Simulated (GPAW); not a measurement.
# MnPd (P4/mmm) in GPAW: single point with PBE

Aim: the single point of MnPd with PBE.

Everything below comes from runs of GPAW 26.7.0. Logs are shortened: lines on timing, memory, paths and dates and some standing lists are left out, and cuts for length are marked. The log counts tension as positive stress, the text compression.

## Step 1: The crystal as given

The structure is tetragonal, space group P4/mmm (No. 123). The conventional cell has a = 2.877 Å, b = 2.877 Å, c = 3.585 Å, α = 90.00°, β = 90.00°, γ = 90.00°. Pd (site symmetry 4/mmm) has 8 Mn at 2.71 Å and 4 Pd at 2.88 Å as nearest neighbours. Around Mn (site symmetry 4/mmm) lie 8 Pd at 2.71 Å and 4 Mn at 2.88 Å.

## Step 2: Single point, PBE, collinear spin, ferromagnetic start

run.py

```python
from ase import Atoms
from ase.dft.bandgap import bandgap
from ase.io import write
from ase.units import GPa
from gpaw import GPAW, PW

atoms = Atoms(['Pd', 'Mn'],
              cell=[[2.877, 0.0, 0.0],
                    [0.0, 2.877, 0.0],
                    [0.0, 0.0, 3.585]],
              scaled_positions=[[0.5, 0.5, 0.5],
                                [0.0, 0.0, 0.0]],
              pbc=True)
atoms.set_initial_magnetic_moments([0.0, 5.5])

calc = GPAW(mode=PW(600),
            xc='PBE',
            kpts={'size': (9, 9, 8), 'gamma': True},
            occupations={'name': 'fermi-dirac', 'width': 0.05},
            nbands=29,
            convergence={'density': 1e-05, 'energy': 1e-05},
            maxiter=150,
            txt='gpaw.txt')
atoms.calc = calc
energy = atoms.get_potential_energy()
forces = atoms.get_forces()
stress = atoms.get_stress()
calc.write('gs.gpw')
write('result.traj', atoms)
print(f'Energy: {energy:.6f} eV')
print('Forces (eV/A):')
print(forces.round(4))
print('Stress (GPa):', (stress / GPa).round(3))
print('Moments:', calc.get_magnetic_moments().round(3))
print('Fermi level:', round(calc.get_fermi_level(), 4), 'eV')
print(f'Gap: {bandgap(calc)[0]:.4f} eV, direct: {bandgap(calc, direct=True)[0]:.4f} eV')
```

Potentials or basis: GPAW PAW data sets (gpaw-data 1.2.1), pw.

The run is started by

```console
$ OMP_NUM_THREADS=1 python run.py
```

gpaw.txt:

```text
__  _  _
 | _ |_)|_||  |
 |__||  | ||/\| - 26.7.0

Input parameters:
  mode=PW(ecut=600.0),
  convergence={'density': 1e-05, 'energy': 1e-05},
  kpts=MonkhorstPack(size=(9, 9, 8), gamma=True),
  maxiter=150,
  nbands=29,
  occupations=Occupations(name='fermi-dirac', width=0.05),
  xc=XC(name='PBE')

Diagonalizing LCAO Hamiltonian
Converting LCAO to pw mode
   .------.
  /|      |
 * |      |
 | |  Pd  |
 | .------.
 |/      /
 Mn-----*

Atoms  # Å, Bohr magnetons
|   | symbol |        x |        y |        z |    initial magnetic moments |
|---|--------|----------|----------|----------|-----------------------------|
| 0 |     Pd | 1.438500 | 1.438500 | 1.792500 | ( 0.0000,  0.0000,  0.0000) |
| 1 |     Mn | 0.000000 | 0.000000 | 0.000000 | ( 0.0000,  0.0000,  5.5000) |

Unit cell  # Å
| periodic |        x |        y |        z |  lengths |    angles |
|----------|----------|----------|----------|----------|-----------|
|      yes | 2.877000 | 0.000000 | 0.000000 | 2.877000 | 90.000000 |
|      yes | 0.000000 | 2.877000 | 0.000000 | 2.877000 | 90.000000 |
|      yes | 0.000000 | 0.000000 | 3.585000 | 3.585000 | 90.000000 |

Number of symmetries: 16
Symmetry operations  # r_c * U_cc + t_c -> r_c
|    | kind |            matrix            |
|----|------|------------------------------|
|  0 |  E   |  1, 0, 0,  0, 1, 0,  0, 0, 1 |
|  1 |  σ   |  1, 0, 0,  0, 1, 0,  0, 0,-1 |
|  2 |  σ   |  1, 0, 0,  0,-1, 0,  0, 0, 1 |
|  3 |  C2  |  1, 0, 0,  0,-1, 0,  0, 0,-1 |
|  4 |  σ   |  0, 1, 0,  1, 0, 0,  0, 0, 1 |
|  5 |  C2  |  0, 1, 0,  1, 0, 0,  0, 0,-1 |
|  6 |  C4  |  0, 1, 0, -1, 0, 0,  0, 0, 1 |
|  7 |  S4  |  0, 1, 0, -1, 0, 0,  0, 0,-1 |
|  8 |  C4  |  0,-1, 0,  1, 0, 0,  0, 0, 1 |
|  9 |  S4  |  0,-1, 0,  1, 0, 0,  0, 0,-1 |
| 10 |  σ   |  0,-1, 0, -1, 0, 0,  0, 0, 1 |
| 11 |  C2  |  0,-1, 0, -1, 0, 0,  0, 0,-1 |
| 12 |  σ   | -1, 0, 0,  0, 1, 0,  0, 0, 1 |
| 13 |  C2  | -1, 0, 0,  0, 1, 0,  0, 0,-1 |
| 14 |  C2  | -1, 0, 0,  0,-1, 0,  0, 0, 1 |
| 15 |  i   | -1, 0, 0,  0,-1, 0,  0, 0,-1 |

BZ-sampling:
  Number of BZ points: 648
  Number of IBZ points: 75

  Monkhorst-Pack size: [9, 9, 8]
  Monkhorst-Pack shift: [0.0, 0.0, 0.0625]

K-points  # in reciprocal-cell coordinates
|     |                                coordinates |     weight |
|-----|--------------------------------------------|------------|
|   0 | (  0.00000000,   0.00000000,   0.00000000) | 0.00154321 |
|   1 | (  0.00000000,   0.00000000,   0.12500000) | 0.00308642 |
|   2 | (  0.00000000,   0.00000000,   0.25000000) | 0.00308642 |
|   3 | (  0.00000000,   0.00000000,   0.37500000) | 0.00308642 |
|   4 | (  0.00000000,   0.00000000,   0.50000000) | 0.00154321 |
|   5 | (  0.11111111,   0.00000000,   0.00000000) | 0.00617284 |
|   6 | (  0.11111111,   0.00000000,   0.12500000) | 0.01234568 |
|   7 | (  0.11111111,   0.00000000,   0.25000000) | 0.01234568 |
|   8 | (  0.11111111,   0.00000000,   0.37500000) | 0.01234568 |
|   9 | (  0.11111111,   0.00000000,   0.50000000) | 0.00617284 |
| ... |                                            |            |
|  74 | (  0.44444444,   0.44444444,   0.50000000) | 0.00617284 |

Plane wave coefficients: 1002
Cutoff: 600.0 eV

Spin-components: 2 (collinear spins)
Bands:           29
Projectors:      12
Spin-degeneracy: 1
Datatype:        complex128

Parallelization:
  kpt:    1
  domain: 1
  band:   1

Density:
  Valence electrons: 31.0
  Components: 2
  Grid points: [18 18 21]
  Charge: 0.0  # |e|

Potential:
  Grid points: [18 18 21]

species:
  Pd:
    name:    Palladium
    Z:       46.0
    valence: 16
    core:    30
    charge:  0.0  # [|e|]
    compensation charges:
      type: gauss
      rc: 0.38  # [Å]
      lmax: 2
    cutoffs:
      filter: 2.38  # [Å]
      core: 2.28  # [Å]
    projectors
    | kind |    occ | energy [eV] | rcut [Å] |
    |------|--------|-------------|----------|
    |   5s |  0.000 |      -3.315 |    1.228 |
    |   4p |  6.000 |     -51.209 |    1.360 |
    |   5p |  0.000 |      -0.314 |    1.360 |
    |   4d | 10.000 |      -4.047 |    1.228 |
    |    s |        |      23.896 |    1.228 |
    |    d |        |      23.165 |    1.228 |

    Using partial waves for Pd as LCAO basis

  Mn:
    name:    Manganese
    Z:       25.0
    valence: 15
    core:    10
    charge:  0.0  # [|e|]
    compensation charges:
      type: gauss
      rc: 0.38  # [Å]
      lmax: 2
    cutoffs:
      filter: 2.14  # [Å]
      core: 0.86  # [Å]
    projectors
    | kind |    occ | energy [eV] | rcut [Å] |
    |------|--------|-------------|----------|
    |   3s |  2.000 |     -85.859 |    1.275 |
    |   4s |  2.000 |      -5.106 |    1.275 |
    |   3p |  6.000 |     -54.597 |    1.281 |
    |   4p |  0.000 |      -1.371 |    1.281 |
    |   3d |  5.000 |      -6.771 |    1.138 |
    |    d |        |      20.441 |    1.138 |

    Using partial waves for Mn as LCAO basis

Reference energy: -168741.578791  # eV

eigensolver:
  PPCG
  Converge bands: occupied
  niter=2

density mixing:
  MSR1-Mixer
  Pratt-step length: 0.05
  Maximum mixing coefficient: 0.75
  Old densities: 10
  SVD Regularization: 0.005
  Good broyden scale: 1.0
  Trust region scale: 1.0
  Backstep threshold: 4.0
  History deletion threshold: 6.0
  Fourier metric: weight=20.0, sigma=0.015

occupation numbers:
  Fermi-Dirac:
    width: 0.0500  # eV

poisson solver:
  ecut: 4800.0  # eV

xc functional:
  name: PBE with 2 nearest neighbor stencil

convergence criteria:
- Maximum integral of absolute [dens]ity change: 1e-05 electrons / valence electron
- Maximum [total energy] change in last 3 cyles: 1e-05 eV / valence electron
- Maximum integral of absolute [eigenst]ate change: 4e-08 eV^2 / valence electron
maximum number of iterations: 150

SCF iterations
|iter     | |      energy | eigst |  dens |  magmom |
|---------|-|-------------|-------|-------|---------|
|iter:   1| |  -20.618478 | +0.17 |       |  +5.4737|
|iter:   2| |  -14.712128 | -1.62 | -0.46 |  +5.3056|
|iter:   3| |  -14.123578 | -2.34 | -0.91 |  +5.2322|
|iter:   4| |  -13.832974 | -1.92 | -1.07 |  +5.0189|
|iter:   5| |  -13.835708 | -3.19 | -1.39 |  +4.8650|
|iter:   6| |  -13.849126 | -3.07 | -1.50 |  +4.5713|
|iter:   7| |  -13.865734 | -3.64 | -1.77 |  +4.4591|
|iter:   8| |  -13.861474 | -3.77 | -1.92 |  +4.4028|
|iter:   9| |  -13.861134 | -5.54 | -2.49 |  +4.3962|
|iter:  10| |  -13.860987 | -5.63 | -2.65 |  +4.3814|
|iter:  11| |  -13.860940c| -6.37 | -2.90 |  +4.3749|
|iter:  12| |  -13.860899c| -5.88 | -3.08 |  +4.3647|
|iter:  13| |  -13.860898c| -7.95c| -4.29 |  +4.3647|
|iter:  14| |  -13.860898c| -7.89c| -4.68 |  +4.3647|
|iter:  15| |  -13.860898c| -8.41c| -5.26c|  +4.3647|

Converged in 15 steps
Energy contributions relative to reference atoms: (reference = -168741.578791)

Energy contributions:
  Kinetic:           5.327418
  Coulomb:          -8.337770
  Zero:              0.025720
  External:          0.000000
  Xc:              -10.873005
  Entropy:          -0.006523
  Spinorbit:         0.000000
  ----------------------------
  Free energy:     -13.864160
  Extrapolated:    -13.860898

dipole moment: (-6.434345, -6.434345, -8.017771)  # |e|*Ang

Total magnetic moment: (0.000000, 0.000000, 4.364742)

Local magnetic moments
|        x |        y |        z |
|----------|----------|----------|
| 0.000000 | 0.000000 | 0.357364 |  # Pd   0
| 0.000000 | 0.000000 | 3.802147 |  # Mn   1

Fermi level: 8.803
Eigenvalues  # (at kpt = [0.000, 0.000, 0.000])
| band index |      eig [eV] | occ [0-1] |      eig [eV] | occ [0-1] |
|------------|---------------|-----------|---------------|-----------|
|          0 |       -72.232 |     1.000 |       -67.980 |     1.000 |
|        ... |               |           |               |           |
|          8 |         3.414 |     1.000 |         4.201 |     1.000 |
|          9 |         3.624 |     1.000 |         4.338 |     1.000 |
|         10 |         5.595 |     1.000 |         6.498 |     1.000 |
|         11 |         5.595 |     1.000 |         6.498 |     1.000 |
|         12 |         6.351 |     1.000 |         7.326 |     1.000 |
|         13 |         6.603 |     1.000 |         9.445 |     0.000 |
|         14 |         7.372 |     1.000 |        10.340 |     0.000 |
|         15 |         8.031 |     1.000 |        11.321 |     0.000 |
|         16 |         8.309 |     1.000 |        11.351 |     0.000 |
|         17 |         8.309 |     1.000 |        11.351 |     0.000 |
|         18 |        12.622 |     0.000 |        13.140 |     0.000 |
|         19 |        19.232 |     0.000 |        19.826 |     0.000 |
|         20 |        19.232 |     0.000 |        19.826 |     0.000 |
|         21 |        19.667 |     0.000 |        20.954 |     0.000 |
|         22 |        25.207 |     0.000 |        26.609 |     0.000 |
|        ... |               |           |               |           |
|         28 |        35.296 |     0.000 |        35.227 |     0.000 |

No gap
No difference between direct/indirect transitions

Forces  # eV/Ang
|       x |       y |       z |
|---------|---------|---------|
| 0.00000 | 0.00000 | 0.00000 |  # Pd   0
| 0.00000 | 0.00000 | 0.00000 |  # Mn   1

Stress tensor  # eV/Ang^3
|         x |         y |        z |
|-----------|-----------|----------|
| -0.029928 |  0.000000 | 0.000000 |
|  0.000000 | -0.029928 | 0.000000 |
|  0.000000 |  0.000000 | 0.000334 |

# Writing to gs.gpw (mode='')
```

Run time: 2.1 min. Hardware: 1 thread of Arm Neoverse V2, shared host; peak memory 0.22 GiB.

What came out:

```
Free energy            : -13.8642 eV
Pressure               : 3.2 GPa
Band gap on the k mesh : none (metal or under the smearing width)
Net moment             : 4.36 μB per cell
Site moments           : Pd +0.36; Mn +3.80 μB
```
